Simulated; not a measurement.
**Where the states of InTe lie**

```cif
data_structure
_symmetry_space_group_name_H-M 'P 1'
_symmetry_Int_Tables_number 1
_cell_length_a 3.6100
_cell_length_b 3.6100
_cell_length_c 3.6100
_cell_angle_alpha 90.000
_cell_angle_beta 90.000
_cell_angle_gamma 90.000
_cell_volume 47.05
loop_
_atom_site_label
_atom_site_type_symbol
_atom_site_fract_x
_atom_site_fract_y
_atom_site_fract_z
_atom_site_occupancy
In1 In 0.00000 0.00000 0.00000 1
Te1 Te 0.50000 0.50000 0.50000 1
```

The runs use the primitive cell with vectors (3.610, 0.000, 0.000), (0.000, 3.610, 0.000), (0.000, 0.000, 3.610) Å, to which the k mesh refers.

Conventional cell: a = 3.610 Å, b = 3.610 Å, c = 3.610 Å, α = 90.00°, β = 90.00°, γ = 90.00°. In (atom 1) is surrounded by 8 Te at 3.13 Å. Te (atom 2) is surrounded by 8 In at 3.13 Å.

The geometry is COD entry 1537671, unchecked; take it as a test cell.

Spin–orbit coupling is left out, though it moves levels of the heavy atoms by tenths of an eV or more.

Method: DFT, PBE, all-electron LAPW, scalar-relativistic.

Numerical set-up: a Γ-centred 10×10×10 k mesh, Fermi–Dirac smearing of 0.05 eV, basis error target 1 meV/atom, no spin polarisation.

States per eV and cell, averaged over 0.6 eV, from -10.0 to -1.2 eV, with energies (bin centres) from the Fermi level; empty bins are left out. 

| E (eV) | total |
| --- | --- |
| -9.8 | 0.02 |
| -8.0 | 0.11 |
| -7.4 | 0.42 |
| -6.8 | 0.70 |
| -6.2 | 1.07 |
| -5.6 | 0.67 |
| -5.0 | 0.62 |
| -4.4 | 0.82 |
| -3.8 | 0.96 |
| -3.2 | 0.88 |
| -2.6 | 1.06 |
| -2.0 | 1.14 |
| -1.4 | 1.23 |

Run time: the run behind this (2 atoms in its input) took 24 s on one thread of Arm Neoverse V1, with a peak memory of 0.37 GiB. Command: `dft run input.yaml --threads 1 --pin off --max-ram 2048MiB --backend cpu --events-out ev --progress --plain --runs-dir out`. The host was shared, so the time is rough. The program was a development build.
